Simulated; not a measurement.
IrP3 (Im-3) from a database structure, relaxed with r2SCAN. Space group Im-3 (No. 204), cubic; conventional cell a = 8.043 Å, 16.26 Å³ an atom. Around P lie 2 P at 2.24–2.35 Å and 2 Ir at 2.35 Å; around Ir lie 6 P at 2.35 Å.

```cif
data_structure
_symmetry_space_group_name_H-M 'Im-3'
_symmetry_Int_Tables_number 204
_cell_length_a 8.0432
_cell_length_b 8.0432
_cell_length_c 8.0432
_cell_angle_alpha 90.000
_cell_angle_beta 90.000
_cell_angle_gamma 90.000
_cell_volume 520.35
loop_
_atom_site_label
_atom_site_type_symbol
_atom_site_symmetry_multiplicity
_atom_site_Wyckoff_symbol
_atom_site_fract_x
_atom_site_fract_y
_atom_site_fract_z
_atom_site_occupancy
P1 P 24 g 0.64581 0.00000 0.13925 1
Ir1 Ir 8 c 0.75000 0.25000 0.25000 1
```

3 runs of a plane-wave code on this cell differ in the functional (and in the settings that go with it). Levels are in eV from each run's valence top; v1 is the last filled band, c1 the first empty one.

Run A, mean stress 0.0 GPa (compression positive):
```tsv
point	v2	v1	c1	c2
Γ	-1.73	0.00	0.66	0.66
H	-2.60	-2.60	0.61	0.61
N	-1.82	-1.75	0.57	0.69
```

Run B, mean stress +2.4 GPa (compression positive):
```tsv
point	v2	v1	c1	c2
Γ	-1.63	0.00	0.46	0.46
H	-2.51	-2.51	0.43	0.43
N	-1.75	-1.67	0.37	0.52
```

Run C, mean stress -2.6 GPa (compression positive):
```tsv
point	v2	v1	c1	c2
Γ	-1.81	0.00	1.12	1.12
H	-2.71	-2.71	0.97	0.97
N	-1.92	-1.87	0.98	1.13
```

Problem. Match the runs to PBE, r2SCAN, HSE06.

Solution. A is r2SCAN, B is PBE, C is HSE06. In order of the gap: PBE 0.12, r2SCAN 0.30, HSE06 0.72 eV. The stress vanishes for r2SCAN, which relaxed the cell.

Calculated for a static, non-magnetic cell.

No spin-orbit coupling is included; it can move band edges with weight on the heavy atoms by tenths of an eV.

The program warns that its thresholds are loose for a hybrid's stress.

Wall-clock times with 16 atoms in the input: PBE relaxation, 15 s; r2SCAN single point, 17 s; r2SCAN relaxation, 17 s; PBE band structure, 25 s; HSE06 single point, 2.7 min. They ran on one NVIDIA H100 GPU, with 2 threads of AMD EPYC 7R13 (Zen 3). Each time covers all that its run computed. The hosts were shared, so the times are rough. The program was a development build.
